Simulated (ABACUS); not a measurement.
The system is Sc2BC2.

```xyz
5
Lattice="-1.6629 1.6629 5.3370 1.6629 -1.6629 5.3370 1.6629 1.6629 -5.3370" Properties=species:S:1:pos:R:3 pbc="T T T"
Sc    0.0000    0.0000    6.9639
Sc    0.0000    0.0000    3.7102
C     0.0000    0.0000    9.1994
C     0.0000    0.0000    1.4747
B     0.0000    0.0000    0.0000
```

* Program: ABACUS 3.10.1
* Task: single point
* Functional: PBE
* Potentials or basis: PseudoDojo NC SR 0.4.1 PBE standard
* Cutoff: 1116 eV
* Density cutoff: 4463 eV
* Basis: plane waves
* k mesh: 11 × 11 × 11
* Occupations: fermi-dirac, width 0.05 eV
* Spin: no spin polarisation

On this cell: pressure 1.3 GPa; largest force 0.266 eV/Å; band gap on the k mesh none (metal or under the smearing width).

The same run follows on a disturbed copy (atoms moved at random, drawn with an rms of 0.05 Å):

```
CELL_PARAMETERS angstrom
-1.66295 1.66295 5.33705
1.66295 -1.66295 5.33705
1.66295 1.66295 -5.33705
ATOMIC_POSITIONS crystal
Sc 0.65569 0.65251 0.00995
Sc 0.35271 0.35228 0.01735
C 0.84547 0.86951 0.99769
C 0.14539 0.15198 0.01874
B 0.01158 0.99270 0.00242
```

Task: What changes?

Result: The energy (extrapolated to zero smearing) moves by +12.7 meV/atom; pressure 0.5 GPa; largest force 1.208 eV/Å; band gap on the k mesh none (metal or under the smearing width).

Forces in eV/Å, atoms in the order of the input:
```
Sc   0.123 -0.078  0.095
Sc  -0.008 -0.313  0.473
C   -0.240  0.574  0.863
C   -0.296  0.084 -0.330
B    0.422 -0.266 -1.100
```

Stress tensor (GPa, compression positive):
```
 1.68  0.03 -0.12
 0.03  1.54  0.19
-0.12  0.19 -1.66
```

Caveats: there are fewer bands than atomic start orbitals, so a level may be missed at k points of high symmetry.

Of two timed runs behind this (PBE single point; inputs of 5 atoms), the shorter took 97 s of wall time and the longer 8.2 min, on 4 MPI ranks of Intel Xeon 6975P-C (Granite Rapids). Launch command: `OMP_NUM_THREADS=1 mpirun -np 4 abacus > log`. The hosts were shared with other jobs, which can slow a run.
